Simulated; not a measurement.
The system is WO3.

```xyz
8
Lattice="5.3031 0.0000 0.0000 0.0000 5.3031 0.0000 0.0000 0.0000 3.9348" Properties=species:S:1:pos:R:3 pbc="T T T"
W     0.0000    2.6515    0.2613
W     2.6515    0.0000    3.6735
O     0.0000    2.6515    1.9910
O     2.6515    0.0000    1.9438
O     1.3258    1.3258    0.0000
O     3.9773    1.3258    0.0000
O     3.9773    3.9773    0.0000
O     1.3258    3.9773    0.0000
```

```yaml
Program: an electronic-structure code
Task: relaxation of cell and atoms
Functional: RPBE
Potentials_or_basis: built-in PAW
Cutoff: "420 eV (not typed: the program's choice for these potentials)"
k_mesh: 4 × 4 × 5
Occupations: fermi-dirac, width 0.05 eV
Spin: no spin polarisation
```

At the start: volume 13.83 Å³/atom.

Problem. Where does the relaxation end?

Solution. It ends after 14 steps and the volume is 14.91 Å³/atom (+7.8 %); space group P4/nmm (No. 129, to 0.05 Å).

The path:
```tsv
step	energy change (eV)	largest force (eV/Å)	volume (Å³)
1	0.0000	1.0570	110.66
2	-0.1635	0.2853	116.66
3	-0.1681	0.2416	116.55
4	-0.1752	0.0452	116.87
5	-0.1751	0.0196	117.36
6	-0.1746	0.0073	117.58
7	-0.1743	0.0001	117.68
8	-0.2130	0.0011	117.68
9	-0.2130	0.0050	118.67
10	-0.2120	0.0163	119.02
11	-0.2119	0.0006	119.06
12	-0.2172	0.0008	119.06
13	-0.2165	0.0029	119.29
14	-0.2171	0.0028	119.29
```

Final structure:
```cif
data_structure
_symmetry_space_group_name_H-M 'P 1'
_symmetry_Int_Tables_number 1
_cell_length_a 5.3487
_cell_length_b 5.3487
_cell_length_c 4.1698
_cell_angle_alpha 90.000
_cell_angle_beta 90.000
_cell_angle_gamma 90.000
_cell_volume 119.29
loop_
_atom_site_label
_atom_site_type_symbol
_atom_site_fract_x
_atom_site_fract_y
_atom_site_fract_z
_atom_site_occupancy
W1 W 0.00000 0.50000 0.07614 1
W2 W 0.50000 0.00000 0.92386 1
O1 O 0.00000 0.50000 0.49307 1
O2 O 0.50000 0.00000 0.50693 1
O3 O 0.25000 0.25000 0.00000 1
O4 O 0.75000 0.25000 0.00000 1
O5 O 0.75000 0.75000 0.00000 1
O6 O 0.25000 0.75000 0.00000 1
```

Caveat: the plane-wave basis is chosen anew once the cell has moved, so the energies of steps on either side of that aren't comparable; the pressure holds a Pulay correction of +0.5 GPa for the finite cutoff; the PAW data sets come from PBE, with cores solved anew for the run's functional, which leaves a small shift of forces and pressure.

A run of the RPBE cell relaxation behind this (8 atoms in its input) took 19 s of wall time on 4 threads of Arm Neoverse V2, with a peak memory of 0.47 GiB. Command: `dft run input.yaml --threads 4 --pin off --max-ram 11264MiB --backend cpu --events-out ev --progress --plain --runs-dir out`. The host was shared, so the time is rough. The program was a development build.
